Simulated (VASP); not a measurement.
Runs of VASP 6.6.1 on TiH. The structure is hexagonal, space group P6_3/mmc (No. 194). The conventional cell has a = 2.878 Å, b = 2.878 Å, c = 5.263 Å, α = 90.00°, β = 90.00°, γ = 120.00°. Ti (site symmetry -3m) is surrounded by 6 H at 2.12 Å. H (site symmetry -6m2) has 6 Ti at 2.12 Å as nearest neighbours. The cell comes from a database or a generator and needn't be the stable form of this composition.

| task | level | potentials or basis | cell | smearing | gap on the mesh (eV) | pressure (GPa) |
| --- | --- | --- | --- | --- | --- | --- |
| single point | PBEsol | VASP PAW PBE potentials, release 54 (Ti_sv, H) | as given | gaussian 0.02 eV | none | -5.1 |
| single point | PBE | VASP PAW PBE potentials, release 64 (Ti_sv, H) | atoms moved at random, drawn with an rms of 0.05 Å | fermi-dirac 0.05 eV | none | -0.2 |
| single point | LDA | VASP PAW LDA potentials, release 64 (Ti_pv, H) | as given | gaussian 0.02 eV | none | (a) |
| core levels | revPBE+D2 | VASP PAW PBE potentials, release 64 (Ti_sv, H) | as given | tetrahedron | none | -1.8 |

Alike in all rows: no spin polarisation; k mesh 11 × 11 × 5; cutoff (eV) 520.

Q: Estimate the missing entries.

A: (a) -8.9.

Caveats: the PAW data sets were made with another functional, which shifts forces and pressure a little (some runs); atom-pairwise D2, TS and ULG terms overbind metals (some runs); pairwise dispersion overbinds metals, which lowers pressure and volume (some runs); tetrahedron occupations give inexact forces and stress in metals (some runs).

A gap of «none» marks a metal or a gap under the smearing width.

The runs don't all hold the same shells in valence.

Timing: 4 timed runs behind this (inputs of 4 atoms) took 20 s to 3.7 min of wall time each, on one MPI rank of various AMD EPYC and Intel Xeon processors. For example: LDA single point, 20 s; PBEsol single point, 33 s; PBE single point, 3.7 min. Launch command of the longest: `mpirun -np 1 vasp_std > vasp.out`. Each time covers all that its run computed. The hosts were shared with other jobs.
